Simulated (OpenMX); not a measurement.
# Cr (Im-3m) in OpenMX: equation of state

How stiff is Cr in PBE, and what volume does it want? The cell is scaled to several volumes.

Program: OpenMX 3.8.5. These are calculated values, not measurements. Logs are shortened: lines on timing, memory, paths and dates and some standing lists are left out, and cuts for length are marked.

**1. The crystal as given**

It takes space group Im-3m (No. 229, cubic). The conventional cell has a = 2.969 Å, b = 2.969 Å, c = 2.969 Å, α = 90.00°, β = 90.00°, γ = 90.00°. Cr (site symmetry m-3m) has 8 Cr at 2.57 Å as nearest neighbours.

**2. Single point, PBE, collinear spin, ferromagnetic start, 12.82 Å³/atom (volume scaled by 0.98)**

Cr.dat

```
System.CurrrentDirectory             ./
System.Name                          Cr
DATA.PATH                            ./DFT_DATA13
level.of.stdout                      1
level.of.fileout                     0
Species.Number                       1
<Definition.of.Atomic.Species
  Cr  Cr6.0-s3p2d2           Cr_PBE13
Definition.of.Atomic.Species>

Atoms.Number                         1
Atoms.SpeciesAndCoordinates.Unit     FRAC
<Atoms.SpeciesAndCoordinates
    1  Cr    0.0000000000    0.0000000000    0.0000000000   8.500  5.500
Atoms.SpeciesAndCoordinates>

Atoms.UnitVectors.Unit               Ang
<Atoms.UnitVectors
    -1.4744866279    1.4744866279    1.4744866279
     1.4744866279   -1.4744866279    1.4744866279
     1.4744866279    1.4744866279   -1.4744866279
Atoms.UnitVectors>

scf.XcType                           GGA-PBE
scf.SpinPolarization                 on
scf.ElectronicTemperature            580.226
scf.maxIter                          160
scf.EigenvalueSolver                 band
scf.Kgrid                            13 13 13
scf.Mixing.Type                      rmm-diisk
scf.Init.Mixing.Weight               0.01
scf.Min.Mixing.Weight                0.001
scf.Max.Mixing.Weight                0.2
scf.Mixing.History                   40
scf.Mixing.StartPulay                15
scf.criterion                        1.0e-8
MD.Type                              nomd
scf.Ngrid                            25 25 25
scf.energycutoff                     400.0
```

Potentials or basis: OpenMX 2013 PBE set, Cr6.0-s3p2d2, fixed grid of 25 × 25 × 25 points.

Run with:

```
> openmx Cr.dat -nt 1 > Cr.std
```

Cr.out:

```text
Required cutoff energy (Ryd) for 3D-grids = 397.2560
      Used cutoff energy (Ryd) for 3D-grids = 397.2560, 397.2560, 397.2560
  Num. of grids of a-, b-, and c-axes = 25, 25, 25

  Num.Grid1.    25
  Num.Grid2.    25
  Num.Grid3.    25

  Cell_Volume =     86.532452675924 (Bohr^3)
  GridVol     =      0.005538076971 (Bohr^3)
  Cell vectors (bohr) of the grid cell (gtv)
    gtv_a = -0.111455028022,  0.111455028022,  0.111455028022
    gtv_b =  0.111455028022, -0.111455028022,  0.111455028022
    gtv_c =  0.111455028022,  0.111455028022, -0.111455028022
    |gtv_a| =  0.193045771293
    |gtv_b| =  0.193045771293
    |gtv_c| =  0.193045771293

***********************************************************

***********************************************************
                  SCF history at MD= 1
***********************************************************

   SCF=   1  NormRD=  1.000000000000  Uele= -18.004625168888
   SCF=   2  NormRD=  3.825478096753  Uele= -18.011689133221
   SCF=   3  NormRD=  3.823347208049  Uele= -18.012353086997
   SCF=   4  NormRD=  3.414261820887  Uele= -18.144973435308
   SCF=   5  NormRD=  3.150770796764  Uele= -18.225444318504
   SCF=   6  NormRD=  2.939607742001  Uele= -18.281242662065
   SCF=   7  NormRD=  2.753560079285  Uele= -18.323488727811
   SCF=   8  NormRD=  2.568034702947  Uele= -18.356734940378
   SCF=   9  NormRD=  2.361527972450  Uele= -18.382787164480
   SCF=  10  NormRD=  2.149116976614  Uele= -18.401841969573
[... 13 lines left out ...]
   SCF=  24  NormRD=  0.000878257184  Uele= -18.473278745085
   SCF=  25  NormRD=  0.000357932244  Uele= -18.473082438970
   SCF=  26  NormRD=  0.000100925647  Uele= -18.473113278048
   SCF=  27  NormRD=  0.000020310556  Uele= -18.473123533172
   SCF=  28  NormRD=  0.000004048112  Uele= -18.473125726075
   SCF=  29  NormRD=  0.000001125566  Uele= -18.473126115809
   SCF=  30  NormRD=  0.000000221606  Uele= -18.473126246545
   SCF=  31  NormRD=  0.000000089300  Uele= -18.473126265338
   SCF=  32  NormRD=  0.000000012469  Uele= -18.473126276266
   SCF=  33  NormRD=  0.000000003196  Uele= -18.473126278165

***********************************************************
        Total energy (Hartree) at MD = 1
***********************************************************

  Uele.        -18.473126278165

  Ukin.         39.694356734019
  UH0.        -877.155487734416
  UH1.           0.005335101843
  Una.         -39.394278508547
  Unl.          -5.066046365301
  Uxc0.         -5.624213635236
  Uxc1.         -5.624213635419
  Ucore.       805.669309384467
  Uhub.          0.000000000000
  Ucs.           0.000000000000
  Uzs.           0.000000000000
  Uzo.           0.000000000000
  Uef.           0.000000000000
  UvdW           0.000000000000
  Utot.        -87.495238658590

[... 42 lines left out ...]
    7   -0.17763151208944  -0.17763151210830
    8   -0.15579909192432  -0.15579909196228
    9   -0.15579861299408  -0.15579861303206
   10    0.12431160228426   0.12431160249889
   11    0.12431341474311   0.12431341495775
   12    0.14644001600812   0.14644001622159
   13    0.42969733038542   0.42969733057655
[... 9 lines left out ...]
    3   -1.81831391806721  -1.81831391810295
    4   -1.81475368177357  -1.81475368181006
    5   -0.34829667429758  -0.34829667415773
    6   -0.34615714107237  -0.34615714092843
    7   -0.21261187371772  -0.21261187371039
    8   -0.17617639055154  -0.17617639056767
    9   -0.15349115290913  -0.15349115294764
   10    0.07435123578445   0.07435123597704
   11    0.11930286084374   0.11930286102167
   12    0.18361385223613   0.18361385242993
   13    0.48698218207213   0.48698218227194
   14    0.56390699040380   0.56390699060940
   15    2.00173109845447   2.00173109859132
   [... 4 higher levels ...]

   [... 1096 further k-points ...]

   kloop=1098
   k1=   0.00000 k2=  -0.00000 k3=   0.00000

    1   -2.87184382408741  -2.87184382413259
    2   -1.80283028609614  -1.80283028613706
    3   -1.80283024881638  -1.80283024885728
    4   -1.80281299287274  -1.80281299291319
    5   -0.50160627107454  -0.50160627079232
    6   -0.25832351303246  -0.25832351303195
    7   -0.25724821343910  -0.25724821343915
    8   -0.25724819419761  -0.25724819419766
    9   -0.19355765895729  -0.19355765891838
   10   -0.19355765659242  -0.19355765655353
   11    1.26402397223213   1.26402397237047
   12    1.26498642568846   1.26498642582587
   13    1.26498644253508   1.26498644267231
   14    1.46677069822328   1.46677069832015
   15    1.46714617134084   1.46714617143587
   [... 4 higher levels ...]

***********************************************************
                   Mulliken populations
***********************************************************

  Total spin moment (muB)   0.000000000

                    Up spin      Down spin     Sum           Diff
      1   Cr      7.000000000  7.000000000  14.000000000   0.000000000

 Sum of MulP: up   =     7.00000 down          =     7.00000
              total=    14.00000 ideal(neutral)=    14.00000

  Decomposed Mulliken populations

    1   Cr          Up spin      Down spin     Sum           Diff
            multiple
  s           0    0.994132280  0.994132280   1.988264559   0.000000000
   sum over m      0.994132280  0.994132280   1.988264559   0.000000000
  s           1    0.305960210  0.305960210   0.611920419   0.000000000
   sum over m      0.305960210  0.305960210   0.611920419   0.000000000
  s           2    0.003938889  0.003938889   0.007877777   0.000000000
   sum over m      0.003938889  0.003938889   0.007877777   0.000000000
   sum over m+mul  1.304031378  1.304031378   2.608062756   0.000000000
  px          0    0.987132949  0.987132949   1.974265898   0.000000000
  py          0    0.987132949  0.987132949   1.974265897   0.000000000
  pz          0    0.987132938  0.987132938   1.974265877   0.000000000
   sum over m      2.961398836  2.961398836   5.922797672   0.000000000
  px          1    0.136786581  0.136786580   0.273573161   0.000000000
  py          1    0.136786590  0.136786590   0.273573180   0.000000000
  pz          1    0.136786591  0.136786591   0.273573182   0.000000000
   sum over m      0.410359762  0.410359761   0.820719523   0.000000000
   sum over m+mul  3.371758597  3.371758597   6.743517194   0.000000001
  d3z^2-r^2   0    0.378506026  0.378506027   0.757012053  -0.000000000
  dx^2-y^2    0    0.378506006  0.378506006   0.757012012  -0.000000000
  dxy         0    0.529823558  0.529823558   1.059647116  -0.000000000
  dxz         0    0.529823498  0.529823498   1.059646997  -0.000000000
  dyz         0    0.529823536  0.529823536   1.059647072  -0.000000000
   sum over m      2.346482624  2.346482625   4.692965249  -0.000000000
  d3z^2-r^2   1   -0.009720337 -0.009720337  -0.019440675   0.000000000
  dx^2-y^2    1   -0.009720334 -0.009720334  -0.019440669   0.000000000
  dxy         1   -0.000943973 -0.000943973  -0.001887947  -0.000000000
  dxz         1   -0.000943981 -0.000943981  -0.001887962  -0.000000000
  dyz         1   -0.000943973 -0.000943973  -0.001887946  -0.000000000
   sum over m     -0.022272600 -0.022272600  -0.044545199   0.000000000
   sum over m+mul  2.324210025  2.324210025   4.648420050  -0.000000000

***********************************************************
       xyz-coordinates (Ang) and forces (Hartree/Bohr)
***********************************************************

<coordinates.forces
  1
    1    Cr     0.00000   0.00000   0.00000   0.000000000000 -0.000000000000  0.000000000000
coordinates.forces>

***********************************************************
       Fractional coordinates of the final structure
***********************************************************

     1     Cr     0.00000000000000   0.00000000000000   0.00000000000000
```

Run time: 1.9 min. Hardware: 1 thread of Arm Neoverse V1, shared host; peak memory 0.33 GiB.

Results:

| Item | Value |
| --- | --- |
| Free energy | -2380.8701 eV |
| Band gap on the k mesh | none (metal or under the smearing width) |
| Net moment | 0.00 μB per cell |

Caveat: the starting moments collapsed, and a magnetic state may lie lower; the basis of atomic orbitals isn't converged, which shifts pressures, moduli and gaps.

**3. Single point, PBE, collinear spin, ferromagnetic start, 13.35 Å³/atom (volume scaled by 1.02)**

Cr.dat: that of step 2 with these lines changed.

```diff
@@ -18,5 +18,5 @@
 <Atoms.UnitVectors
-    -1.4744866279    1.4744866279    1.4744866279
-     1.4744866279   -1.4744866279    1.4744866279
-     1.4744866279    1.4744866279   -1.4744866279
+    -1.4942807567    1.4942807567    1.4942807567
+     1.4942807567   -1.4942807567    1.4942807567
+     1.4942807567    1.4942807567   -1.4942807567
 Atoms.UnitVectors>
```

Potentials or basis: OpenMX 2013 PBE set, Cr6.0-s3p2d2, fixed grid of 25 × 25 × 25 points.

Run with:

```
> openmx Cr.dat -nt 1 > Cr.std
```

Wall time 1.8 min (1 thread of Arm Neoverse V1, shared host); peak memory 0.33 GiB.

It converged, with:

```
Free energy            : -2380.7895 eV
Band gap on the k mesh : none (metal or under the smearing width)
Net moment             : 0.00 μB per cell
```

Caveat: the starting moments collapsed, and a magnetic state may lie lower; the basis of atomic orbitals isn't converged, which shifts pressures, moduli and gaps.

**4. Single point, PBE, collinear spin, ferromagnetic start, 12.56 Å³/atom (volume scaled by 0.96)**

Cr.dat: that of step 3 with these lines changed.

```diff
@@ -18,5 +18,5 @@
 <Atoms.UnitVectors
-    -1.4942807567    1.4942807567    1.4942807567
-     1.4942807567   -1.4942807567    1.4942807567
-     1.4942807567    1.4942807567   -1.4942807567
+    -1.4643870875    1.4643870875    1.4643870875
+     1.4643870875   -1.4643870875    1.4643870875
+     1.4643870875    1.4643870875   -1.4643870875
 Atoms.UnitVectors>
```

Run with:

```
> openmx Cr.dat -nt 1 > Cr.std
```

Run time: 2 min. Hardware: 1 thread of Arm Neoverse V1, shared host; peak memory 0.34 GiB.

It converged, with:

- Free energy: -2380.9020 eV
- Band gap on the k mesh: none (metal or under the smearing width)
- Net moment: 0.00 μB per cell

Caveat: the starting moments collapsed, and a magnetic state may lie lower; the basis of atomic orbitals isn't converged, which shifts pressures, moduli and gaps.

**5. Single point, PBE, collinear spin, ferromagnetic start, 13.61 Å³/atom (volume scaled by 1.04)**

Cr.dat: that of step 4 with these lines changed.

```diff
@@ -18,5 +18,5 @@
 <Atoms.UnitVectors
-    -1.4643870875    1.4643870875    1.4643870875
-     1.4643870875   -1.4643870875    1.4643870875
-     1.4643870875    1.4643870875   -1.4643870875
+    -1.5039841504    1.5039841504    1.5039841504
+     1.5039841504   -1.5039841504    1.5039841504
+     1.5039841504    1.5039841504   -1.5039841504
 Atoms.UnitVectors>
```

Run with:

```
> openmx Cr.dat -nt 1 > Cr.std
```

It took 1.8 min on 1 thread of Arm Neoverse V1, shared host; peak memory 0.27 GiB.

Results (log left out):

```
Free energy            : -2380.7424 eV
Band gap on the k mesh : none (metal or under the smearing width)
Net moment             : 0.00 μB per cell
```

Caveat: the starting moments collapsed, and a magnetic state may lie lower; the basis of atomic orbitals isn't converged, which shifts pressures, moduli and gaps.

**6. Single point, PBE, collinear spin, ferromagnetic start, 12.30 Å³/atom (volume scaled by 0.94)**

Cr.dat: that of step 5 with these lines changed.

```diff
@@ -18,5 +18,5 @@
 <Atoms.UnitVectors
-    -1.5039841504    1.5039841504    1.5039841504
-     1.5039841504   -1.5039841504    1.5039841504
-     1.5039841504    1.5039841504   -1.5039841504
+    -1.4541462833    1.4541462833    1.4541462833
+     1.4541462833   -1.4541462833    1.4541462833
+     1.4541462833    1.4541462833   -1.4541462833
 Atoms.UnitVectors>
```

Potentials or basis: OpenMX 2013 PBE set, Cr6.0-s3p2d2, fixed grid of 25 × 25 × 25 points.

Run with:

```
> openmx Cr.dat -nt 1 > Cr.std
```

Wall time 2 min (1 thread of Arm Neoverse V1, shared host); peak memory 0.36 GiB.

It converged, with:

- Free energy: -2380.9277 eV
- Band gap on the k mesh: none (metal or under the smearing width)
- Net moment: 0.00 μB per cell

Caveat: the starting moments collapsed, and a magnetic state may lie lower; the basis of atomic orbitals isn't converged, which shifts pressures, moduli and gaps.

**7. Single point, PBE, collinear spin, ferromagnetic start, 13.87 Å³/atom (volume scaled by 1.06)**

Cr.dat: that of step 6 with these lines changed.

```diff
@@ -18,5 +18,5 @@
 <Atoms.UnitVectors
-    -1.4541462833    1.4541462833    1.4541462833
-     1.4541462833   -1.4541462833    1.4541462833
-     1.4541462833    1.4541462833   -1.4541462833
+    -1.5135639255    1.5135639255    1.5135639255
+     1.5135639255   -1.5135639255    1.5135639255
+     1.5135639255    1.5135639255   -1.5135639255
 Atoms.UnitVectors>
```

Run with:

```
> openmx Cr.dat -nt 1 > Cr.std
```

Run time: 1.9 min. Hardware: 1 thread of Arm Neoverse V1, shared host; peak memory 0.27 GiB.

The run converged. Its results:

- Free energy: -2380.6913 eV
- Band gap on the k mesh: none (metal or under the smearing width)
- Net moment: 0.00 μB per cell

Caveat: the starting moments collapsed, and a magnetic state may lie lower; the basis of atomic orbitals isn't converged, which shifts pressures, moduli and gaps.

**8. Equation of state, PBE, collinear spin, ferromagnetic start**

Potentials or basis: OpenMX 2013 PBE set, Cr6.0-s3p2d2, fixed grid of 25 × 25 × 25 points.

This step only gathers the single runs of the series.

What came out:

```yaml
Equilibrium_volume: "11.63 Å³/atom (rough: see the caveat)"
Bulk_modulus: 276 GPa (rough)
```

Energy against volume, from the lowest point:
```
volume (Å³/atom)  energy (meV/atom)
          12.299               0.00
          12.561              25.64
          12.823              57.58
          13.084              95.28
          13.346             138.18
          13.608             185.32
          13.870             236.35
```

Caveat: the minimum lies near or beyond the end of the volumes run; volumes in these bases differ from converged ones by about 1 %, for some elements by several; the basis of atomic orbitals isn't converged, which shifts pressures, moduli and gaps.
